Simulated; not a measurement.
A 3-atom cell of CaC2 (I4/mmm) from a materials database, relaxed with r2SCAN. The symmetry is I4/mmm (No. 139, tetragonal); conventional cell a = 3.867 Å, c = 6.393 Å, 15.93 Å³ an atom. Around Ca lie 10 C at 2.57–2.80 Å; around C lie 1 C at 1.25 Å and 5 Ca at 2.57–2.80 Å.

The questions ask for values computed with an electronic-structure code on this geometry. Spin-unpolarised throughout; all numbers are computed.

Task: Is there a gap with LDA, and of what kind?

Result: The LDA gap is indirect, 1.18 eV (Γ–M (0.85 of the way from Γ) to X), below the direct gap of 2.24 eV at X.

Task: What does DDH-PBE0 give for the gap (6×6×6 mesh)?

Result: DDH-PBE0 gives an indirect gap of 3.37 eV, from Γ–M (0.85 of the way from Γ) to X; the least direct gap is 4.53 eV at X. The share of exact exchange is 0.253. The gap differs by +2.19 eV from LDA's.

Task: How does the gap change from LDA to Hartree-Fock (6×6×6)?

Result: The Hartree-Fock gap is indirect, 9.52 eV (Γ to X), below the direct gap of 10.45 eV at X. The gap differs by +8.34 eV from LDA's.

Task: Roughly how does the cost of the LDA run (10×10×10) compare with r2SCAN's (10×10×10)?

Result: About 0.4 times as much (3 core-seconds against 8 core-seconds, on 2 threads of Arm Neoverse V2, with other jobs on the host).

Task: What are ε∞ and the Born charges with r2SCAN?

Result: The electronic dielectric tensor ε∞ is 3.40 along x and y, 4.39 along z. Born charges, averaged over directions: Ca +2.23, C -1.12 e.

Task: Relaxed again with PBEsol, is the cell stable at the zone centre, and where do its optical modes lie?

Result: The zone-centre optical frequencies run from 233 to 1863 cm⁻¹, none imaginary (the rest of the zone wasn't tested). The long-range field leaves the highest mode where it is.

Task: What do these levels agree on?

Result: Among these functionals the gap stays indirect.

Where an edge lies off the special points, it is a point of the mesh or the k point where a search put PBE's edge or least direct gap, reused for the other functionals, whose own edges may lie a little apart.

The meshes of the hybrids are coarse, so their gaps aren't converged to the digits shown.

PBE's own run along the path (1.34 eV) came before the search for the edges and missed one, so it isn't listed. Set aside, since their points miss a band edge that the other levels read or their mesh is too coarse: LC-ωPBE.
